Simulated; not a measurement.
Debugging cell relaxations under several functionals of P, space group R-3m (the DFT code, driven from Python).

Input file `POSCAR`:
```text
P
1.0
   1.72572518    0.99634790    3.12968001
  -1.72572518    0.99634790    3.12968001
   0.00000000   -1.99269579    3.12968001
P
2
Direct
   0.22708025    0.22708025    0.22708025
   0.77291975    0.77291975    0.77291975
```

`lattice.py`:
```python
from dataclasses import dataclass

import dft as az
from ase.io import read
import numpy as np


@dataclass(frozen=True)
class RunConfig:
    mesh: tuple[int, ...] = (8, 8, 8)
    occupations: str = 'fixed'
    fmax: float = 0.03


opts = RunConfig()

def edges_and_angles(cell):
    cell = np.asarray(cell)
    a, b, c = np.linalg.norm(cell, axis=1)
    cosines = cell[1] @ cell[2] / (b * c), cell[0] @ cell[2] / (a * c), cell[0] @ cell[1] / (a * b)
    return (a, b, c, *np.degrees(np.arccos(cosines)))


def main() -> None:
    atoms = read('POSCAR', format='vasp')
    crystal = az.Crystal.from_ase(atoms)

    calculation = (
        crystal.calculation()
        .kpoints(*opts.mesh, center='gamma')
        .occupations(opts.occupations)
        .relax(cell=True, force_tolerance=opts.fmax)
    )

    levels = [('blyp', 'd3bj'), ('lda', 'none'), ('pbesol', 'none')]
    print('level            a       b       c    alpha   beta  gamma  V/atom  steps')
    for name, dispersion in levels:
        seen = []
        run = calculation.functional(name, dispersion=dispersion).session().plan()
        done = run.execute(on_event=lambda e: seen.append(e) if e['event'] == 'relax_step' else None)
        cell = done.lattice.cell_ang
        label = name if dispersion == 'none' else f'{name}+{dispersion}'
        print('{:13s} {:7.4f} {:7.4f} {:7.4f} {:6.2f} {:6.2f} {:6.2f}'.format(label, *edges_and_angles(cell)), f'{abs(np.linalg.det(cell)) / len(done.lattice.sites):7.3f} {len(seen):5d}')


if __name__ == '__main__':
    main()
```

```console
$ python lattice.py
level            a       b       c    alpha   beta  gamma  V/atom  steps
DeckWarning: basis.ecutwfc = 420 eV, auto-derived from the records' recommended cutoffs: set by P (normal level)
RunWarning: iter 1: σ=0 fill of 5 bands saw a band overlap (occupied 10.8060 eV > unoccupied 10.4067 eV) — on an unconverged iterate often a transient of an unconverged empty band; one that stands at the close is told there (band_overlap_at_count); if the run fails to converge, the spectrum is likely genuinely [...]
RunWarning: this SCF's forces and stress, whichever it reports, may be less accurate than they should be. Ahead of them the orbitals were solved, by the loop's own last solve, its closing phase or the close (the residual-converged pass), until each band's occupation times the norm of its residual had passed under [...]
RunWarning: a fill by count may have filled part of one level: at k-index 64 the highest filled band, 10.476629 eV, and the lowest empty band, 10.476629 eV, stand 7.105e-15 eV apart, within the solve's uncertainty, 4.472e-6 eV. If they are one level, whatever splits it, however little, can move the result. A smearing [...]
RunWarning: the bands overlap at the fill by count (5 filled at each k-point of a channel): the highest filled level, 10.882164 eV at k-index 47, stands 0.4055 eV over the lowest empty one, 10.476629 eV at k-index 64, so that a fill of the lowest levels lies lower and no gap is reported. A metal, or a carrier in a [...]
blyp+d3bj      3.6817  3.6817  3.6817  56.21  56.21  56.21  16.097     4
lda            3.5722  3.5722  3.5722  57.53  57.53  57.53  15.201     8
pbesol         3.5878  3.5878  3.5878  57.51  57.51  57.51  15.392     6
```
(Warnings from the package without file and line, shortened, repeats left out.)

No error stopped it. What is wrong with the input all the same?

The fault: fixed occupations, though the bands overlap at this level of theory. The correction:

```diff
--- before
+++ after
@@ -10,3 +10,4 @@
     mesh: tuple[int, ...] = (8, 8, 8)
-    occupations: str = 'fixed'
+    occupations: str = 'fermi_dirac'
+    sigma: float = 0.05
     fmax: float = 0.03
@@ -30,3 +31,3 @@
         .kpoints(*opts.mesh, center='gamma')
-        .occupations(opts.occupations)
+        .occupations(opts.occupations, width=opts.sigma)
         .relax(cell=True, force_tolerance=opts.fmax)
```

With that change:

```console
$ python lattice.py
level            a       b       c    alpha   beta  gamma  V/atom  steps
DeckWarning: basis.ecutwfc = 420 eV, auto-derived from the records' recommended cutoffs: set by P (normal level)
blyp+d3bj      3.6832  3.6832  3.6832  56.14  56.14  56.14  16.088     4
lda            3.5517  3.5517  3.5517  57.44  57.44  57.44  14.909     8
pbesol         3.5682  3.5682  3.5682  57.37  57.37  57.37  15.088    11
```
(Warnings from the package without file and line.)

Notes:
- BLYP and dispersion corrections can be off by several per cent in the lattices of metals, and by several GPa in the pressure at a fixed cell.
- The mesh is modest for a metal, so energies can be off by several to tens of meV an atom and pressures by half a GPa or more; differences at equal mesh fare better.
- Edges and angles are those of the cell as typed, here a primitive one, not of the conventional cell.
- This isn't the structure that P takes at ambient conditions.
- Timing: 29 s on 1 thread of Arm Neoverse V1 (shared host), peak memory 0.43 GiB.
